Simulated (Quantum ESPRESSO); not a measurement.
CSO under changes of volume

One of the cells (25.353 Å³/atom); the others are scaled copies at fixed shape and fractional positions:

```
S O C
1.0
     3.29399    1.90179    2.02352
    -3.29399    1.90179    2.02352
     0.00000   -3.80357    2.02352
S O C
1 1 1
Direct
  0.54100 0.54100 0.54100
  0.99149 0.99149 0.99149
  0.79770 0.79770 0.79770
```

The cell comes from a database or a generator and needn't be the stable form of this composition.

* Program: Quantum ESPRESSO 7.5
* Functional: r2SCAN
* Potentials or basis: SG15 PBE 1.2
* Cutoff: 1197 eV
* Density cutoff: 4789 eV
* k mesh: 5 × 5 × 5
* Occupations: fermi-dirac, width 0.05 eV
* Spin: no spin polarisation

| volume (Å³/atom) | energy over the lowest point (meV/atom) | pressure (GPa) | gap on the mesh (eV) |
| --- | --- | --- | --- |
| 23.831 | ? | ? | ? |
| 24.338 | 0.40 | 0.8 | 5.56 |
| 24.845 | 0.00 | -0.6 | 5.51 |
| 25.353 | 3.80 | -1.8 | 5.45 |
| 25.860 | 11.40 | -3.0 | 5.39 |
| 26.367 | 22.43 | -4.0 | 5.33 |
| 26.874 | 36.58 | -4.9 | 5.27 |

Question: What does the run at 23.831 Å³/atom give?

Answer: Energy over the lowest point 5.44 meV/atom; pressure 2.4 GPa; gap on the mesh 5.61 eV.

Worked out: A Birch-Murnaghan fit of order 3 (a polynomial in V^(-2/3)) to the other rows has its minimum at 24.64 Å³/atom with B0 = V·E''(V) = 67 GPa and B' = 3.8 at fixed shape and positions, which overstates the stiffness. It gives 5.43 meV/atom at 23.831 Å³/atom, against the run's 5.44, and -dE/dV = 2.4 GPa, against 2.4. A straight line through the other rows of the gap, of slope -2.95 eV per unit of ln V, extrapolates to 5.63 eV, against the run's 5.61.

Energies are extrapolated to zero smearing.

Caveats: the potentials were made for another functional, which shifts forces and pressure; an odd mesh through Γ misses points on the zone boundary, where band edges often lie.

Time and hardware: 7 timed runs behind this (r2SCAN single point; inputs of 3 atoms) took 2.4 to 2.9 min of wall time each (median 2.5 min), on 4 MPI ranks of Arm Neoverse V1. Launch command: `OMP_NUM_THREADS=1 mpirun -n 4 pw.x -nk 2 -in pw.in > pw.out`. The hosts were shared, so the times are rough.
